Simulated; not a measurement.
## TiPd3: what symmetry allows forces and stress to be

```
Ti Pd
1.0
     3.90205    0.01753   -0.01753
     0.01753    3.95935   -0.01746
    -0.01753   -0.01746    3.95935
Ti Pd
1 3
Direct
  0.00000 0.00815 0.00815
  0.00000 0.49869 0.49869
  0.50243 0.99298 0.50018
  0.49757 0.50018 0.99298
```

The calculation used DFT PBE, scalar-relativistic, plane waves, PAW.

Settings: cutoff 420 eV, Γ-centred mesh 10×10×10 on the computed 4-atom cell, Gaussian smearing of 0.10 eV; no spin polarisation.

This distorted cell has space group C2, with 2 operations.

**Question.** Without a calculation: in which directions can each atom feel a force?

**Answer.** A force must be left unchanged by every operation that keeps its atom in place, so it lies in the space that those operations leave fixed. Atoms that the group maps onto each other feel forces of one size.
```tsv
atom	site symmetry	operations at the site	equivalent to atom	allowed force (Cartesian)
Ti1	2	2	1	along (0.00, 0.71, 0.71)
Pd2	2	2	2	along (0.00, 0.71, 0.71)
Pd3	1	1	3	any direction
Pd4	1	1	3	any direction
```

That leaves 5 independent force components of 12, tied by 1 condition that the forces sum to zero, so 4 remain. A relaxation in this cell that keeps the symmetry moves the atoms in these directions alone.

**Question.** And the stress tensor?

**Answer.** It must be invariant under the point group, which leaves 4 independent components: yy = zz. Further linear relations between components hold in this frame.

**Question.** Do the computed values obey this?

**Answer.** Yes. Forces (eV/Å):
```
Ti1  0.000 -0.102 -0.102
Pd2  0.000 -0.082 -0.082
Pd3 -0.070  0.271 -0.087
Pd4  0.070 -0.087  0.271
```

Stress (GPa, compression positive, xx yy zz yz xz xy): -0.78 -2.37 -2.37 0.86 0.97 -0.97. The program imposes the same operations on density, forces and stress, so this confirms the analysis and is no independent test of the calculation.

The PBE single point behind this (4 atoms in its input) took 31 s on one thread (processor not recorded). The program was a development build.
